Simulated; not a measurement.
# LaBi: energy and pressure over a range of volumes, part 2 of 2

Aim: scale the cell of LaBi up and down at fixed shape and fractional positions, and get the equilibrium volume and bulk modulus with LAPW, PAW and all-electron datasets made for the crystal.

DFT r²SCAN; a Materials Project cell. «Crystal datasets» are all-electron PAW datasets made for this crystal.

**7. Volume × 1.03, LAPW**

input.yaml reads:

```yaml
crystal:
  lattice:
    - [0.0, 3.3645859948, 3.3645859948]
    - [3.3645859948, 0.0, 3.3645859948]
    - [3.3645859948, 3.3645859948, 0.0]
  atoms:
    - { symbol: La, position: [0.5, 0.5, 0.5] }
    - { symbol: Bi, position: [0.0, 0.0, 0.0] }
kpoints:
  mp_grid: { grid: [11, 11, 11] }
scf:
  occupations: { method: fermi_dirac, width: 0.08 }
hamiltonian:
  xc: r2scan
  pseudopotentials: { kind: all_electron, lapw: { basis_error: 0.0005 } }
output:
  forces: true
  stress: true
  eigenvalues: true
```

Command:

```
dft run input.yaml --threads 1 --pin off --max-ram 2048MiB --backend cpu --events-out ev --progress --plain --runs-dir out
```

The program printed (excerpt; [...] marks lines left out):

```text
LAPW: plane waves up to 6.627 Å⁻¹, error target 5.0e-4 eV per atom; small_component_spin mean_spin; La in spheres of 1.628 Å, 29 of its electrons in bands, Dirac shells []; Bi in spheres of 1.737 Å, 37 of its electrons in bands, Dirac shells []
[...]
Pseudopotentials: kind: all_electron
Pseudopotential: La, LAPW, valence charge 29, Koelling and Harmon's equation, gaussian nucleus
Pseudopotential: Bi, LAPW, valence charge 37, Koelling and Harmon's equation, gaussian nucleus
Functional definition: r2SCAN
[...]
Crystal: 2 atoms, lattice volume = 76.177 Å³
Basis set: ecut = 167.33982237677876 eV, 339 PW (Γ), exchange–correlation at level 3
Bands: 40, of which v1, the nominal top of the filled ones, is band 33 counted from 1 (32 counted from 0)
Symmetry: 48 space group operations
Space group: Fm-3m (ITA 225), of the structure as read, at distance tolerance 4.2e-5 Å
k-points: 56 of 1331
[...]
the basis was enlarged: its passes take 1.2 MiB over the memory plan, 1 of 1 planned eigensolver slots
[...]
SCF iter  11: F=-816915.874456 eV  HF=-816915.874456 eV  |F-HF|=3.26e-9  |Δ(HF+E_count)|=  2.33e-10  Δρ=2.51e-6  dr2=7.62e-9  dr2_τ=2.41e-8  ethr=1.68e-10  ⟨swp⟩=2.9  Hψ=7160  notcnv=0
[...]
SCF converged after 11 iterations
Free energy (F): -816915.874456 eV
[...]
E sigma→0 (E₀):  -816915.872853 eV
Entropy (-TS):   -0.003207 eV (-1.604 meV/atom)
Fermi energy:    12.599452 eV
[...]
--- Forces (eV/Å), atoms counted from 1 ---
  atom   1  La    -0.00000000     0.00000000    -0.00000000
  atom   2  Bi     0.00000000    -0.00000000    -0.00000000
[...]
--- Stress (GPa, compression-positive) ---
       -1.432054       0.000000       0.000000
        0.000000      -1.432054       0.000000
        0.000000       0.000000      -1.432054
  P = ⅓ Tr σ = -1.4321 GPa (-14.321 kbar)
--- Band table (eV; the first three rows and the last of 56) ---
[...]
```

Run time: 36 s. Hardware: 1 thread of Arm Neoverse V1, shared host.

In short: pressure -1.43 GPa; no gap.

**8. Volume × 1.03, PAW**

Changes to input.yaml since step 7:

```diff
@@ -14,3 +14,3 @@
   xc: r2scan
-  pseudopotentials: { kind: all_electron, lapw: { basis_error: 0.0005 } }
+  pseudopotentials: { kind: paw }
 output:
@@ -19 +19,2 @@
   eigenvalues: true
+  efg: { contact_densities: true }
```

Command:

```
dft run input.yaml --threads 1 --pin off --max-ram 2048MiB --backend cpu --events-out ev --progress --plain --runs-dir out
```

The program printed (excerpt; [...] marks lines left out):

```text
La, Bi: output.efg is read without spin–orbit coupling, which moves field gradients at and beside such atoms by some per cent and up to a factor of two; PAW files take it under magnetization.noncollinear and magnetization.spin_orbit
[...]
[... 4 set-up lines as earlier in the session ...]
[...]
Crystal: 2 atoms, lattice volume = 76.177 Å³
Basis set: ecut = 500 eV, 1917 PW (Γ), exchange–correlation on 144×144×144 points (64 copies of the dense FFT grid, shifted against one another)
Bands: 17, of which v1, the nominal top of the filled ones, is band 13 counted from 1 (12 counted from 0)
[... 2 set-up lines as earlier in the session ...]
[...]
  atom   1  La     0.00000000    -0.00000000    -0.00000000
  atom   2  Bi    -0.00000000     0.00000000    -0.00000000
[...]
--- Stress (GPa, compression-positive) ---
       -1.442512      -0.000000      -0.000000
        0.000000      -1.442512       0.000000
       -0.000000      -0.000000      -1.442512
  P = ⅓ Tr σ = -1.4425 GPa (-14.425 kbar)
--- PAW observables at the nuclei: V_zz in 10²¹ V/m², potentials from the cell's mean, atoms counted from 1 ---
  atom   1  La V_zz =    +0.000000   η = 0.0000   by run symmetry: forbidden
            electrostatic potential = -9873.292222 V   contact ρ = 2245793.287800 e/Å³
  atom   2  Bi V_zz =    -0.000000   η = 0.0000   by run symmetry: forbidden
            electrostatic potential = -17831.371492 V   contact ρ = 17898339.284348 e/Å³
--- Band table (eV; the first three rows and the last of 56) ---
  k-point 0: bands = ["-24.7857", "-12.9093", "-12.9093", "-12.8622", "-12.8622", "-12.8622", "-7.9676", "-7.9676", "-7.9676", "-1.3518", "9.5002", "9.5002", "9.5002", "10.7658", "10.7658", "10.7658", "11.2476"]
[...]
```

It took 17 s on 1 thread of Arm Neoverse V1, shared host.

Result: pressure -1.44 GPa; no gap.

**9. Volume × 1.06, LAPW**

input.yaml reads:

```yaml
crystal:
  lattice:
    - [0.0, 3.3969397679, 3.3969397679]
    - [3.3969397679, 0.0, 3.3969397679]
    - [3.3969397679, 3.3969397679, 0.0]
  atoms:
    - { symbol: La, position: [0.5, 0.5, 0.5] }
    - { symbol: Bi, position: [0.0, 0.0, 0.0] }
kpoints:
  mp_grid: { grid: [11, 11, 11] }
scf:
  occupations: { method: fermi_dirac, width: 0.08 }
hamiltonian:
  xc: r2scan
  pseudopotentials: { kind: all_electron, lapw: { basis_error: 0.0005 } }
output:
  forces: true
  stress: true
  eigenvalues: true
```

Command:

```
dft run input.yaml --threads 1 --pin off --max-ram 2048MiB --backend cpu --events-out ev --progress --plain --runs-dir out
```

The program printed (excerpt; [...] marks lines left out):

```text
LAPW: plane waves up to 6.555 Å⁻¹, error target 5.0e-4 eV per atom; small_component_spin mean_spin; La in spheres of 1.646 Å, 29 of its electrons in bands, Dirac shells []; Bi in spheres of 1.751 Å, 37 of its electrons in bands, Dirac shells []
[...]
[... 4 set-up lines as earlier in the session ...]
[...]
Crystal: 2 atoms, lattice volume = 78.396 Å³
Basis set: ecut = 163.71210155351883 eV, 339 PW (Γ), exchange–correlation at level 3
Bands: 40, of which v1, the nominal top of the filled ones, is band 33 counted from 1 (32 counted from 0)
[... 1 set-up line as earlier in the session ...]
Space group: Fm-3m (ITA 225), of the structure as read, at distance tolerance 4.3e-5 Å
k-points: 56 of 1331
[...]
the basis was enlarged: its passes take 1.3 MiB over the memory plan, 1 of 1 planned eigensolver slots
[...]
SCF iter  11: F=-816915.846052 eV  HF=-816915.846052 eV  |F-HF|=2.10e-9  |Δ(HF+E_count)|=   1.63e-9  Δρ=2.16e-6  dr2=6.11e-9  dr2_τ=2.33e-8  ethr=1.42e-10  ⟨swp⟩=3.0  Hψ=7180  notcnv=0
[...]
SCF converged after 11 iterations
Free energy (F): -816915.846052 eV
[...]
E sigma→0 (E₀):  -816915.844580 eV
Entropy (-TS):   -0.002944 eV (-1.472 meV/atom)
Fermi energy:    12.176241 eV
[...]
--- Forces (eV/Å), atoms counted from 1 ---
  atom   1  La    -0.00000000     0.00000000    -0.00000000
  atom   2  Bi    -0.00000000    -0.00000000     0.00000000
[...]
--- Stress (GPa, compression-positive) ---
       -2.637148       0.000000       0.000000
        0.000000      -2.637148      -0.000000
        0.000000      -0.000000      -2.637148
  P = ⅓ Tr σ = -2.6371 GPa (-26.371 kbar)
--- Band table (eV; the first three rows and the last of 56) ---
[...]
```

It took 36 s on 1 thread of Arm Neoverse V1, shared host.

Read from it: pressure -2.64 GPa; no gap.

**10. Volume × 1.06, PAW**

Changes to input.yaml since step 9:

```diff
@@ -14,3 +14,3 @@
   xc: r2scan
-  pseudopotentials: { kind: all_electron, lapw: { basis_error: 0.0005 } }
+  pseudopotentials: { kind: paw }
 output:
@@ -19 +19,2 @@
   eigenvalues: true
+  efg: { contact_densities: true }
```

Command:

```
dft run input.yaml --threads 1 --pin off --max-ram 2048MiB --backend cpu --events-out ev --progress --plain --runs-dir out
```

The program printed (excerpt; [...] marks lines left out):

```text
La, Bi: output.efg is read without spin–orbit coupling, which moves field gradients at and beside such atoms by some per cent and up to a factor of two; PAW files take it under magnetization.noncollinear and magnetization.spin_orbit
[...]
[... 4 set-up lines as earlier in the session ...]
[...]
Crystal: 2 atoms, lattice volume = 78.396 Å³
Basis set: ecut = 500 eV, 1989 PW (Γ), exchange–correlation on 144×144×144 points (64 copies of the dense FFT grid, shifted against one another)
Bands: 17, of which v1, the nominal top of the filled ones, is band 13 counted from 1 (12 counted from 0)
[... 2 set-up lines as earlier in the session ...]
[...]
  atom   1  La     0.00000000    -0.00000000     0.00000000
  atom   2  Bi    -0.00000000     0.00000000     0.00000000
[...]
--- Stress (GPa, compression-positive) ---
       -2.645875      -0.000000      -0.000000
       -0.000000      -2.645875      -0.000000
       -0.000000      -0.000000      -2.645875
  P = ⅓ Tr σ = -2.6459 GPa (-26.459 kbar)
--- PAW observables at the nuclei: V_zz in 10²¹ V/m², potentials from the cell's mean, atoms counted from 1 ---
  atom   1  La V_zz =    -0.000000   η = 0.0000   by run symmetry: forbidden
            electrostatic potential = -9872.728890 V   contact ρ = 2245792.917593 e/Å³
  atom   2  Bi V_zz =    +0.000000   η = 0.0000   by run symmetry: forbidden
            electrostatic potential = -17830.936765 V   contact ρ = 17898341.126662 e/Å³
--- Band table (eV; the first three rows and the last of 56) ---
  k-point 0: bands = ["-25.2282", "-13.2330", "-13.2330", "-13.1892", "-13.1892", "-13.1892", "-8.4009", "-8.4009", "-8.4009", "-1.6242", "9.1359", "9.1359", "9.1359", "10.4116", "10.4116", "10.4116", "10.8192"]
[...]
```

Wall time 17 s (1 thread of Arm Neoverse V1, shared host).

Result: pressure -2.65 GPa; no gap.

**11. Volume × 1.06, crystal datasets**

Changes to input.yaml since step 10:

```diff
@@ -14,3 +14,3 @@
   xc: r2scan
-  pseudopotentials: { kind: paw }
+  pseudopotentials: { kind: all_electron, datasets: crystal }
 output:
```

Command:

```
dft run input.yaml --threads 1 --pin off --max-ram 2048MiB --backend cpu --events-out ev --progress --plain --runs-dir out
```

The program printed (excerpt; [...] marks lines left out):

```text
[...]
La, Bi: output.efg is read without spin–orbit coupling, which moves field gradients at and beside such atoms by some per cent and up to a factor of two; PAW files take it under magnetization.noncollinear and magnetization.spin_orbit
[...]
[... 4 set-up lines as earlier in the session ...]
[...]
Crystal: 2 atoms, lattice volume = 78.396 Å³
Basis set: ecut = 260 eV, 725 PW (Γ), exchange–correlation on 108×108×108 points (27 copies of the dense FFT grid, shifted against one another)
Bands: 17, of which v1, the nominal top of the filled ones, is band 13 counted from 1 (12 counted from 0)
[...]
  atom   1  La     0.00000000    -0.00000000    -0.00000000
  atom   2  Bi    -0.00000000     0.00000000    -0.00000000
[...]
--- Stress (GPa, compression-positive) ---
       -2.637500       0.000000      -0.000000
        0.000000      -2.637500      -0.000000
       -0.000000       0.000000      -2.637500
  P = ⅓ Tr σ = -2.6375 GPa (-26.375 kbar)
--- PAW observables at the nuclei: V_zz in 10²¹ V/m², potentials from the cell's mean, atoms counted from 1 ---
  atom   1  La V_zz =    -0.000000   η = 0.0000   by run symmetry: forbidden
            electrostatic potential = -9873.397264 V   contact ρ = 2242689.804634 e/Å³
  atom   2  Bi V_zz =    -0.000000   η = 0.0000   by run symmetry: forbidden
            electrostatic potential = -17830.421868 V   contact ρ = 17854710.558163 e/Å³
--- Band table (eV; the first three rows and the last of 56) ---
  k-point 0: bands = ["-22.1598", "-10.1315", "-10.1315", "-10.0879", "-10.0879", "-10.0879", "-5.3356", "-5.3356", "-5.3356", "1.4360", "12.2057", "12.2057", "12.2057", "13.4742", "13.4742"]
[...]
```

It took 34 s on 1 thread of Arm Neoverse V1, shared host.

This run gives: pressure -2.64 GPa; no gap.

**12. All volumes together**

The rows at scale 1 come from earlier runs of the unscaled cell with the same settings.

| method | volume (Å³/atom) | F above the lowest (meV/atom) | pressure (GPa) |
| --- | --- | --- | --- |
| LAPW | 34.779 | 22.7 | 3.51 |
| LAPW | 35.870 | 5.4 | 1.62 |
| LAPW | 36.979 | 0.0 | -0.02 |
| LAPW | 38.089 | 5.2 | -1.43 |
| LAPW | 39.198 | 19.4 | -2.64 |
| PAW | 34.779 | 22.5 | 3.49 |
| PAW | 35.870 | 5.3 | 1.61 |
| PAW | 36.979 | 0.0 | -0.04 |
| PAW | 38.089 | 5.2 | -1.44 |
| PAW | 39.198 | 19.5 | -2.65 |
| crystal datasets | 34.779 | – | 3.51 |
| crystal datasets | 36.979 | – | -0.02 |
| crystal datasets | 39.198 | – | -2.64 |

**13. Results**

The summary covers parts 1 to 2.

| quantity | value |
| --- | --- |
| equilibrium volume (LAPW) | 36.962 Å³/atom |
| bulk modulus (LAPW) | 51 GPa |
| its pressure derivative (LAPW) | 4.2 |
| equilibrium volume (PAW) | 36.952 Å³/atom |
| bulk modulus (PAW) | 51 GPa |
| its pressure derivative (PAW) | 4.2 |

**Reading.** By LAPW, the pressure vanishes at 36.96 Å³/atom (less than 0.1 % from the starting cell) and the bulk modulus there is 51 GPa (Birch-Murnaghan, third order). Against the measured bulk modulus of LaBi, 52 GPa (powder; “Tuning the electronic and the crystalline structure of LaBi by pressure”, 2016, arxiv:1607.03560), the calculated 51 GPa is off by -2.4 %. The calculation is for a static lattice at 0 K; heat and zero-point motion mostly soften a crystal. PAW's volume lies -0.02 % and its modulus less than 0.1 % from LAPW's. No thermal or zero-point expansion is included. Spin-orbit coupling is left out, though the cell holds Bi; in elements this heavy it can shift bands and gaps by tenths of an eV.
